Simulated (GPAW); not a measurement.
Here is a GPAW 26.7.0 calculation.

Contents of run.py:

```python
from ase import Atoms
from ase.dft.bandgap import bandgap
from ase.io import write
from ase.units import GPa
from gpaw import GPAW, PW, setup_paths

setup_paths.insert(0, '.')

atoms = Atoms(['P', 'Al'],
              cell=[[0.0, 2.7255, 2.7255],
                    [2.7255, 0.0, 2.7255],
                    [2.7255, 2.7255, 0.0]],
              scaled_positions=[[0.75, 0.75, 0.75],
                                [0.0, 0.0, 0.0]],
              pbc=True)

calc = GPAW(mode=PW(600),
            xc='PBEsol',
            kpts={'size': (8, 8, 8), 'gamma': True},
            occupations={'name': 'fermi-dirac', 'width': 0.05},
            nbands=11,
            convergence={'density': 1e-05, 'energy': 1e-05},
            maxiter=150,
            txt='gpaw.txt')
atoms.calc = calc
energy = atoms.get_potential_energy()
forces = atoms.get_forces()
stress = atoms.get_stress()
calc.write('gs.gpw')
write('result.traj', atoms)
print(f'Energy: {energy:.6f} eV')
print('Forces (eV/A):')
print(forces.round(4))
print('Stress (GPa):', (stress / GPa).round(3))
print('Fermi level:', round(calc.get_fermi_level(), 4), 'eV')
print(f'Gap: {bandgap(calc)[0]:.4f} eV, direct: {bandgap(calc, direct=True)[0]:.4f} eV')
```

Potentials or basis: PAW data sets generated in the run's folder for this functional, pw.

Launch:

```sh
$ gpaw-setup -f PBEsol Al P
$ OMP_NUM_THREADS=1 python run.py
```

Predict the band gap on the k mesh.

1.43 eV, indirect (least direct gap 3.24 eV).

What does it give for the pressure?

1.1 GPa.

**The experiment to reproduce.**

A printed reference work, data compilation reports, for a bulk crystal of AlP at 4.2 K: band gap 2.505 eV (indirect).

Measured gap of AlP: 2.505 eV (indirect; 4.2 K; a printed reference work, data compilation). This calculation gives 1.43 eV (-1.08 eV). The value is that of PBEsol on a finite k mesh, which can miss the band edges, without temperature or zero-point motion. Semilocal functionals fall short of measured gaps as a rule.

Time and hardware: the PBEsol single point behind this (2 atoms in its input) took 9.2 s of wall time on one thread of Arm Neoverse V2. The host was shared with other jobs.
